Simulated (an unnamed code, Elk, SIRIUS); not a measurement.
Fitting the LDA energy curve of LaP

The structure is cubic, space group Fm-3m (No. 225). Conventional cell: a = 6.025 Å, b = 6.025 Å, c = 6.025 Å, α = 90.00°, β = 90.00°, γ = 90.00°. La (site symmetry m-3m) is surrounded by 6 P at 3.01 Å. P (site symmetry m-3m) has 6 La at 3.01 Å as nearest neighbours.

The cell was scaled at fixed shape and fractions and run with the unnamed code, all-electron LAPW, scalar-relativistic; LDA, k mesh 8 × 8 × 8 on the cell of 2 atoms, fermi-dirac occupations of 0.05 eV, no spin polarisation, no spin-orbit coupling. Energies are those that the program minimises, any entropy of the smearing included. For a metal such a mesh isn't converged to the digits shown.

| V (Å³/atom) | energy over the lowest row (meV/atom) |
| --- | --- |
| 25.6986 | 2.34 |
| 26.2454 | 0.00 |
| 26.7921 | 3.36 |
| 27.3389 | ? |
| 27.8857 | 25.00 |
| 28.4325 | 42.35 |
| 28.9792 | 63.51 |

Problem. Fit the third-order Birch-Murnaghan form, give V0, B0 and B′, and predict the energy left open.

Solution. With y = (V0/V)^(2/3), E = E0 + (9 V0 B0/16) [(y - 1)³ B′ + (y - 1)² (6 - 4y)]. Least squares through the rows shown give V0 = 26.1875 Å³/atom, E0 = -0.03 meV, B0 = 80.61 GPa (1 eV/Å³ = 160.218 GPa) and B′ = 3.84, with a largest miss of 0.01 meV. At V = 27.3389 the form with these constants gives 11.85 meV; the run gave 11.85 meV an atom. Other set-ups at this level, from all their volumes (Å³/atom, GPa): Elk, all-electron APW+lo, large basis: V0 26.192, B0 80.58; SIRIUS, all-electron FP-LAPW (ZORA valence), apw+lo rich: V0 26.349, B0 77.92.

Wall time of the runs with 2 atoms in the input: LDA equation of state in the unnamed code, 18 s on 2 threads of AMD EPYC 7R43 (Zen 3). The hosts were shared, so the times are rough. The unnamed code was a development build.
